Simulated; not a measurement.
**Al2O3 (Corundum): band gap by G0W0 on PBE**

How far does one-shot GW move the PBE gap of Al2O3 (Corundum)?

Calculated with an electronic-structure code; PBE, then G0W0 on it, plane waves, PAW.

**What was measured.**

- Gap 8.7 eV: optical band gap of host from absorption; optical absorption, quoted from earlier work; bulk crystal (high-purity reference sample) (quoted in “Multi-petahertz electron interference in Cr:Al2O3 solid-state material”, 2018, pmc:5906618).

## (1) Set-up

Symmetry: R-3c, No. 167, trigonal system. Conventional cell: a = 4.760 Å, b = 4.760 Å, c = 12.996 Å, α = 90.00°, β = 90.00°, γ = 120.00°. Nearest to Al lie 6 O at 1.85 to 1.97 Å. O has 4 Al at 1.85 to 1.97 Å nearest. Farther neighbours and most contacts between anions are not listed.

The cell and positions come from the Crystallography Open Database and are kept as given unless a step says otherwise. The default PAW set here is soft_2. Its files were made with PBE.

## (2) Bands along the symmetry lines

Levels along a band path and on the mesh show where this functional puts the band edges.

This step: DFT, PBE, plane waves, PAW.

Contents of input.yaml:

```yaml
crystal:
  lattice:
    - [2.38025, 1.3742379782, 4.3318666667]
    - [-2.38025, 1.3742379782, 4.3318666667]
    - [0.0, -2.7484759565, 4.3318666667]
  atoms:
    - { symbol: Al, position: [0.35216, 0.35216, 0.35216] }
    - { symbol: Al, position: [0.14784, 0.14784, 0.14784] }
    - { symbol: Al, position: [0.64784, 0.64784, 0.64784] }
    - { symbol: Al, position: [0.85216, 0.85216, 0.85216] }
    - { symbol: O, position: [0.55668, 0.94332, 0.25] }
    - { symbol: O, position: [0.25, 0.55668, 0.94332] }
    - { symbol: O, position: [0.94332, 0.25, 0.55668] }
    - { symbol: O, position: [0.44332, 0.05668, 0.75] }
    - { symbol: O, position: [0.75, 0.44332, 0.05668] }
    - { symbol: O, position: [0.05668, 0.75, 0.44332] }
kpoints:
  mp_grid: { grid: [6, 6, 6] }
  band_path:
    path:
      - [[0.0, 0.0, 0.0], [0.5, 0.5, 0.5], [0.76623952, 0.23376048, 0.5]]
      - [[0.5, -0.23376048, 0.23376048], [0.5, 0.0, 0.0], [0.0, 0.0, 0.0], [0.36688024, -0.36688024, 0.0]]
      - [[0.63311976, 0.0, 0.36688024], [0.5, 0.0, 0.5], [0.0, 0.0, 0.0]]
    npoints: 10
hamiltonian:
  xc: pbe
scf:
  occupations: { method: fermi_dirac, width: 0.02 }
  n_extra_bands: 7
output:
  eigenvalues: true
  forces: true
  stress: true
  write_density: true
  write_potential: true
  elf: true
  volumetric_format: npy
```

Launch:

```bash
> dft run input.yaml --threads 3 --pin off --max-ram 92160MiB --backend cuda --events-out ev --progress --plain --runs-dir out --devices 1 --max-vram 13GiB  # rebuilt from the run's record
```

Numbers of over 12 decimals in the logs are rounded to 6 here.

What it wrote:

```text
scf.n_extra_bands = 7 over 24 filled bands (N_el = 48.0): the run solves 31 bands
GPUs: using 1 of 1 available (devices: 1).
Engine: dft, x86_64-unknown-linux-gnu
Pseudopotentials: kind: paw
Pseudopotential: Al, paw, valence charge 3, recommended cutoff 420 eV (normal), Al.paw
Pseudopotential: O, paw, valence charge 6, recommended cutoff 420 eV (normal), O.paw
Functional definition: PBE
  parameter kappa = 0.804
  parameter beta = 0.066725
  exchange = pbe_x(kappa = kappa, mu = beta*pi^2/3)
  correlation = pbe_c(beta = beta)
device memory: the entry about to start is reckoned to put 1.6 GiB on a device that reports 52.7 GiB free (of which the cap on the GPU budget leaves the run 13.0 GiB)
GPU FFT provider: cuFFT
GPU libraries: cuBLAS 13.8.2, cuFFT 12.4.0, cuSOLVER 12.3.4
Crystal: 10 atoms, lattice volume = 85.018 Å³
Basis set: ecut = 420 eV, 1653 PW (Γ), exchange–correlation on 72×72×72 points (8 copies of the dense FFT grid, shifted against one another)
Bands: 31, of which v1, the nominal top of the filled ones, is band 24 counted from 1 (23 counted from 0)
Symmetry: 12 space group operations
Space group: R-3c (ITA 167), of the structure as read, at distance tolerance 4.4e-5 Å
k-points: 32 of 216
Non-local potential: Al, projectors of the file, l = 0: 2, l = 1: 2, l = 2: 1
Non-local potential: O, projectors of the file, l = 0: 2, l = 1: 2, l = 2: 1
PAW form: soft (Blöchl's): semilocal exchange-correlation on the pseudo side does not see the compensation charge
PAW one-centre angular grid: Al, 110 points (default); XC on 64 Gauss nodes
PAW one-centre angular grid: O, 110 points (default); XC on 64 Gauss nodes
Initial density: superposition of atomic densities (neutral atoms: chi_scale 0, normalization atom), corrected by the library's trained network
Initial wavefunctions: pseudopotential atomic-orbital guess
GPU buffer pool allocated for 46656 grid points (all kernels)
GPU transforms: local potential and band sums: pruned to the plane-wave sphere, on 36×36×36
Functional: x = pbe(κ = 0.804, μ = 0.219515), c = pbe(β = 0.066725)
SCF iter   1: F=—  HF=-5569.548875 eV  |F-HF|=—  |Δ(HF+E_count)|=         —  Δρ=1.66e-3  dr2=1.06e-3  ethr=1.77e-3  ⟨swp⟩=9.7  Hψ=5717  notcnv=0
preconditioner: auto → Resta (q_TF=auto, 2.480 Å⁻¹)  ε∞=3.7  [insulator: Δε(μ)=6.209 eV  Ē_g=16.861 eV  σ=0.020 eV  W_gap=1.00  n_scr=20 (ndim 8)  ℏωp=27.9 eV  f_vac=0.000  D(μ)=0.00/eV (n_scr^D=0)  ε∞_Penn≈3.7]
SCF iter   2: F=—  HF=-5569.550041 eV  |F-HF|=—  |Δ(HF+E_count)|=   1.17e-3  Δρ=8.81e-4  dr2=2.74e-4  ethr=2.21e-6  ⟨swp⟩=2.7  Hψ=2264  notcnv=0  defer=26
SCF iter   3: F=—  HF=-5569.550703 eV  |F-HF|=—  |Δ(HF+E_count)|=   6.62e-4  Δρ=1.75e-4  dr2=1.46e-5  ethr=5.70e-7  ⟨swp⟩=2.0  Hψ=1721  notcnv=0  defer=26
SCF iter   4: F=—  HF=-5569.550868 eV  |F-HF|=—  |Δ(HF+E_count)|=   1.65e-4  Δρ=4.34e-5  dr2=7.97e-7  ethr=3.04e-8  ⟨swp⟩=2.0  Hψ=1612  notcnv=0  defer=26
iter 5 did not close the SCF: its close was put off for the readings that it lacked (scf_convergence_deferred on its scf_iter line)
SCF iter   5: F=-5569.550868 eV  HF=-5569.550868 eV  |F-HF|=5.86e-8  |Δ(HF+E_count)|=   7.41e-7  Δρ=1.29e-5  dr2=8.42e-8  ethr=1.66e-9  ⟨swp⟩=2.0  Hψ=1725  notcnv=0  defer=26
SCF iter   6: F=-5569.550868 eV  HF=-5569.550868 eV  |F-HF|=1.60e-9  |Δ(HF+E_count)|=   1.98e-8  Δρ=2.24e-6  dr2=2.32e-9  ethr=1.75e-10  ⟨swp⟩=11.6  Hψ=6603  notcnv=0
SCF 1 converged in 6 iterations: F = -5569.550868 eV  dr2 = 2.32e-9
  greatest PAW one-centre occupation: 0.859 electrons in one spin orbital (limit 2), on the O atom at site 8 (counted from 0), in its partial waves of l = 0
device memory: the entry about to start is reckoned to put 3.1 GiB on a device that reports 42.6 GiB free (of which the cap on the GPU budget leaves the run 13.0 GiB)
NSCF: frozen V_eff on 73 k-points, pencils in batches of 32, up to order 140
SCF converged after 6 iterations
Free energy (F): -5569.550868 eV
Harris-Foulkes:  -5569.550868 eV  (|F-HF|=1.60e-9)
Internal energy: -5569.550868 eV  (E = F + TS)
E sigma→0 (E₀):  -5569.550868 eV
Fermi energy:    10.868631 eV
--- Per-component energies (eV) ---
  E_band       = 66.965504
  E_kinetic    = 1184.757189
  E_local      = -1979.098300  (includes V_loc(G=0)·N_el)
  E_nonlocal   = 324.568387
  E_hartree    = 734.070037
  E_xc         = -613.961188
  E_vxc        = -697.573883  (∫ρ·V_xc dr)
  E_paw        = -2822.171599  (= ΣΔE_a)
  E_vpaw       = -233.841840  (= ΣTr[D̂ρ^β])
  E_aug_tail   = 0.015174  (compensation charges beyond the density's cutoff)
  E_ewald      = -2397.730569
  E_smearing   = -0.000000  (= −TS)
  E_closure    = -0.000000  (closes the sum)
  Σ components = -5569.550868   (vs F -5569.550868, Δ=0.00e0)
--- Forces (eV/Å), atoms counted from 1 ---
  atom   1  Al    -0.00000000     0.00000000    -0.02900936
  atom   2  Al    -0.00000000    -0.00000000     0.02900936
  atom   3  Al     0.00000000    -0.00000000     0.02900936
  atom   4  Al     0.00000000     0.00000000    -0.02900936
  atom   5  O     -0.02508959    -0.00000000     0.00000000
  atom   6  O      0.01254480    -0.02172823    -0.00000000
  atom   7  O      0.01254480     0.02172823     0.00000000
  atom   8  O      0.02508959    -0.00000000     0.00000000
  atom   9  O     -0.01254480     0.02172823     0.00000000
  atom  10  O     -0.01254480    -0.02172823    -0.00000000
  max |Σ_I F_I| component: 1.50e-17 eV/Å
--- Stress (GPa, compression-positive) ---
        7.538154       0.000000       0.000000
        0.000000       7.538154       0.000000
        0.000000       0.000000       6.951241
  P = ⅓ Tr σ = 7.3425 GPa (73.425 kbar)
--- Band table (eV; the first three rows and the last of 32) ---
  k-point 0: bands = [... 20 lower, 7.2533, 7.7066, 7.7066, 7.7509, 13.9678, 16.9105, 18.5126, 19.2898, ... 3 higher]
  k-point 1: bands = [... 20 lower, 7.0658, 7.4032, 7.6666, 7.7001, 14.5977, 17.4177, 18.0775, 18.9780, ... 3 higher]
  k-point 2: bands = [... 20 lower, 6.9074, 7.1998, 7.5192, 7.5646, 15.9118, 17.5684, 17.9221, 18.2813, ... 3 higher]
  k-point 31: bands = [... 20 lower, 7.3683, 7.3683, 7.3683, 7.3683, 16.4293, 16.4293, 18.8590, 18.8590, ... 3 higher]
```

Run time: 5.6 s. Hardware: 1 × NVIDIA H100 80GB HBM3 (shared by 6 runs) with 3 threads of AMD EPYC 7R13 (Zen 3), shared host; peak memory 0.95 GiB; 4.9 s of CPU time.

Reading the cycles: dr2 is the Hartree energy of the density residual (eV), the measure of convergence; HF is the Harris–Foulkes estimate of the energy, which meets the free energy F at convergence.

This step gave:

```
pressure             : 7.343 GPa
filled bands         : 24
gap                  : 6.217 eV
valence top at       : Γ
conduction bottom at : Γ
least direct gap     : 6.217 eV
```

Over mesh and path the gap is 6.217 eV, direct, at k = Γ. The pressure in this cell is 7 GPa; the cell is kept.

Electronic bands along the path, in eV, zero at the top of the highest nominally filled band:

| point | band 21 | band 22 | band 23 | band 24 | band 25 | band 26 | band 27 | band 28 |
| --- | --- | --- | --- | --- | --- | --- | --- | --- |
| Γ | -0.50 | -0.04 | -0.04 | 0.00 | 6.22 | 9.16 | 10.76 | 11.54 |
| halfway | -0.51 | -0.51 | -0.11 | -0.11 | 7.20 | 9.21 | 10.60 | 11.67 |
| T | -0.38 | -0.38 | -0.38 | -0.38 | 8.68 | 8.68 | 11.11 | 11.11 |
| halfway | -0.85 | -0.85 | -0.54 | -0.54 | 9.38 | 9.38 | 10.81 | 10.81 |
| H2 | -0.85 | -0.85 | -0.51 | -0.51 | 9.71 | 9.71 | 10.13 | 10.13 |
| jump to H0 | -0.85 | -0.85 | -0.51 | -0.51 | 9.71 | 9.71 | 10.13 | 10.13 |
| halfway | -0.84 | -0.84 | -0.32 | -0.32 | 9.38 | 9.38 | 9.86 | 9.86 |
| L | -0.91 | -0.91 | -0.27 | -0.27 | 9.47 | 9.47 | 9.65 | 9.65 |
| halfway | -0.76 | -0.45 | -0.15 | -0.11 | 7.47 | 10.07 | 10.16 | 10.80 |
| Γ | -0.50 | -0.04 | -0.04 | 0.00 | 6.22 | 9.16 | 10.76 | 11.54 |
| halfway | -0.85 | -0.53 | -0.17 | -0.09 | 7.89 | 9.78 | 10.34 | 10.48 |
| S0 | -0.89 | -0.84 | -0.56 | -0.29 | 9.51 | 9.55 | 9.76 | 10.23 |
| jump to S2 | -0.89 | -0.84 | -0.56 | -0.29 | 9.51 | 9.55 | 9.76 | 10.23 |
| halfway | -0.96 | -0.84 | -0.74 | -0.27 | 9.61 | 9.80 | 9.80 | 10.24 |
| F | -1.03 | -0.92 | -0.74 | -0.26 | 9.64 | 9.73 | 9.94 | 10.41 |
| halfway | -0.97 | -0.60 | -0.26 | -0.17 | 7.73 | 10.13 | 10.18 | 10.76 |
| Γ | -0.50 | -0.04 | -0.04 | 0.00 | 6.22 | 9.16 | 10.76 | 11.54 |

Electrostatic potential energy in the ac plane of the conventional cell at fractional y = 0.000, with atoms of Al and O within 0.2 Å of it. With pseudopotentials it is smooth inside the atoms' cores, unlike the true potential.

Ten even steps from '0' (-34 eV) to '9' (13 eV), each cell a mean:
```
99997789999999
78840039999987
66651159999866
86688899999757
66799999877766
88999998300488
77899999511587
65689999988766
86677789999757
66740039999866
89961149999998
99999889999999
99999998778999
78999996102787
66789997213766
86689999988757
66776799999866
88610169999988
77731279999987
65688999999766
86689999777757
66799996101666
89999997213898
99999999889999
```
Columns run along a (4.8 Å; values clipped at the 3rd and 97th percentile), rows up along c (13.0 Å), edges of the conventional cell, whose origin can differ from the input's. Atoms in or near the plane, at fractional coordinates: Al at (0.00, 0.35), Al at (0.00, 0.15), Al at (0.00, 0.65), Al at (0.00, 0.85), O at (0.31, 0.25), O at (0.33, 0.92), O at (0.36, 0.58), O at (0.69, 0.75), O at (0.67, 0.08), O at (0.64, 0.42).

ELF in the ac plane of the conventional cell at fractional y = 0.000, with atoms of Al and O within 0.2 Å of it. It is the smooth field of the valence electrons, not physical close to the nuclei.

Values, 24 rows by 14 columns, each cell a mean:
```
0.04 0.11 0.34 0.58 0.69 0.70 0.59 0.32 0.13 0.09 0.06 0.04 0.04 0.04
0.08 0.33 0.72 0.80 0.62 0.59 0.77 0.62 0.19 0.04 0.05 0.08 0.10 0.08
0.03 0.27 0.73 0.82 0.71 0.69 0.79 0.59 0.16 0.04 0.06 0.09 0.07 0.03
0.02 0.04 0.27 0.47 0.56 0.59 0.47 0.21 0.12 0.18 0.22 0.20 0.07 0.02
0.04 0.08 0.10 0.09 0.08 0.09 0.12 0.32 0.59 0.70 0.74 0.73 0.49 0.11
0.12 0.13 0.11 0.07 0.04 0.05 0.23 0.67 0.77 0.56 0.61 0.80 0.64 0.22
0.11 0.13 0.11 0.07 0.04 0.04 0.20 0.60 0.77 0.66 0.69 0.81 0.64 0.21
0.02 0.04 0.09 0.14 0.17 0.19 0.15 0.21 0.42 0.57 0.62 0.59 0.35 0.06
0.02 0.08 0.43 0.64 0.70 0.72 0.63 0.33 0.10 0.09 0.11 0.11 0.04 0.02
0.04 0.34 0.78 0.83 0.63 0.59 0.79 0.64 0.19 0.04 0.06 0.10 0.09 0.05
0.07 0.27 0.64 0.78 0.70 0.68 0.77 0.56 0.17 0.04 0.04 0.07 0.08 0.07
0.02 0.06 0.20 0.40 0.55 0.57 0.43 0.23 0.18 0.18 0.13 0.06 0.03 0.02
0.03 0.04 0.04 0.05 0.08 0.10 0.20 0.48 0.67 0.71 0.64 0.46 0.20 0.05
0.07 0.09 0.09 0.06 0.04 0.08 0.42 0.76 0.69 0.55 0.74 0.79 0.54 0.14
0.02 0.05 0.09 0.08 0.05 0.07 0.38 0.75 0.75 0.66 0.78 0.81 0.52 0.07
0.02 0.02 0.15 0.22 0.20 0.14 0.14 0.35 0.56 0.58 0.52 0.38 0.12 0.01
0.05 0.29 0.66 0.75 0.73 0.66 0.46 0.18 0.09 0.09 0.09 0.09 0.09 0.06
0.14 0.43 0.78 0.72 0.52 0.69 0.77 0.45 0.09 0.04 0.06 0.09 0.13 0.13
0.12 0.42 0.78 0.77 0.63 0.74 0.72 0.38 0.08 0.04 0.06 0.09 0.13 0.12
0.03 0.18 0.51 0.62 0.61 0.50 0.30 0.15 0.17 0.18 0.16 0.12 0.06 0.03
0.02 0.02 0.08 0.12 0.10 0.08 0.19 0.51 0.70 0.71 0.67 0.56 0.22 0.02
0.04 0.07 0.10 0.08 0.04 0.08 0.43 0.78 0.70 0.55 0.76 0.83 0.59 0.11
0.06 0.08 0.07 0.05 0.04 0.07 0.36 0.72 0.73 0.66 0.76 0.74 0.46 0.12
0.02 0.03 0.04 0.09 0.16 0.19 0.18 0.32 0.52 0.58 0.48 0.30 0.11 0.03
```
Columns run along a (4.8 Å), rows up along c (13.0 Å), edges of the conventional cell, whose origin can differ from the input's. Atoms in or near the plane, at fractional coordinates: Al at (0.00, 0.35), Al at (0.00, 0.15), Al at (0.00, 0.65), Al at (0.00, 0.85), O at (0.31, 0.25), O at (0.33, 0.92), O at (0.36, 0.58), O at (0.69, 0.75), O at (0.67, 0.08), O at (0.64, 0.42).

(Continued in part 2 of 2.)

[Paths, hosts, dates, memory and timing lines, banners, echoed tables and standing remarks are left out of the program output.]

[Logs are printed without paths, hosts, clocks, repeated set-up lines and the standing remarks that a program may print on its own settings, such as how far it seeks lower states.]

[Runs of the session that timed out or met a known fault of the program may be left out.]

[Cells called generated may have been cut or substituted from an entry of the Crystallography Open Database or the Materials Project.]

[Hosts, paths, dates, database ids (printed as entryN), source tags and the programs' standing remarks are cut or masked in the printed files.]

[Where an RPA ε∞ is given, it is that of the G0W0 mesh and is not shown converged in it. Names of k-points follow the symmetry that the program found, which can be lower than the space group named. Band edges on a path are those of the sampled points; other points can move an edge, and change direct to indirect where valleys lie close.]

[Hybrid gaps are those of their k-mesh and are not shown converged in it.]
